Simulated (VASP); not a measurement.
Here is a VASP 6.6.1 calculation.

INCAR

```
PREC     = Accurate       # precision mode
ENCUT    = 600            # plane-wave cutoff, eV
EDIFF    = 1E-6           # SCF threshold, eV
ISMEAR   = -1             # smearing method
SIGMA    = 0.05           # smearing width, eV
LREAL    = F              # projectors in reciprocal space
LASPH    = T              # aspherical terms in the spheres
NELM     = 100            # most SCF steps
ALGO     = Normal         # electronic algorithm
ISIF     = 3              # what is computed and relaxed
LWAVE    = F              # write WAVECAR
LCHARG   = F              # write CHGCAR
GGA      = B5             # functional
ALDAX    = 1.0          
AGGAX    = 1.0          
AGGAC    = 1.0          
ALDAC    = 0.0          
IBRION   = 2              # ionic algorithm
NSW      = 40             # ionic steps
EDIFFG   = -0.02          # ionic threshold
```

Contents of KPOINTS:

```
regular mesh
0
Gamma
  10 10 10
```

File POSCAR:

```
BaO2
1.0
   -1.9008000000      1.9008000000      3.3893000000
    1.9008000000     -1.9008000000      3.3893000000
    1.9008000000      1.9008000000     -3.3893000000
Ba O
1 2
Direct
    0.0000000000      0.0000000000      0.0000000000
    0.6093000000      0.6093000000      0.0000000000
    0.3907000000      0.3907000000      0.0000000000
```

Potentials or basis: VASP PAW PBE potentials, release 64 (Ba_sv, O).

Command:

```sh
$ cat potpaw_PBE.64/Ba_sv/POTCAR potpaw_PBE.64/O/POTCAR > POTCAR
$ mpirun -np 1 vasp_std > vasp.out
```

Task: What does it give for the relaxed cell?

Result: a = 4.501 Å, b = 4.501 Å, c = 4.501 Å, α = 128.40°, β = 128.40°, γ = 75.98°.

Task: Estimate the relaxed volume.

Result: 18.15 Å³/atom.

Task: Estimate the space group after relaxing (to 0.05 Å).

Result: I4/mmm (No. 139).

Task: Estimate the band gap on the k mesh.

Result: 2.51 eV, direct.

Forces in eV/Å, atoms in the order of the input:
```
Ba   0.000  0.000  0.000
O    0.000  0.000 -0.012
O    0.000  0.000  0.012
```

Caveat: the PAW data sets were made with another functional, which shifts forces and pressure a little; spin-orbit coupling is left out, which moves the levels of the heavy elements; the volume moved by +11 % from the deposited cell, more than functionals usually miss. BLYP gives volumes clearly too large for solids.

Time and hardware: the BLYP cell relaxation behind this (3 atoms in its input) took 6.7 min on one MPI rank of Intel Xeon 6975P-C (Granite Rapids). The host was shared, so the time is rough.
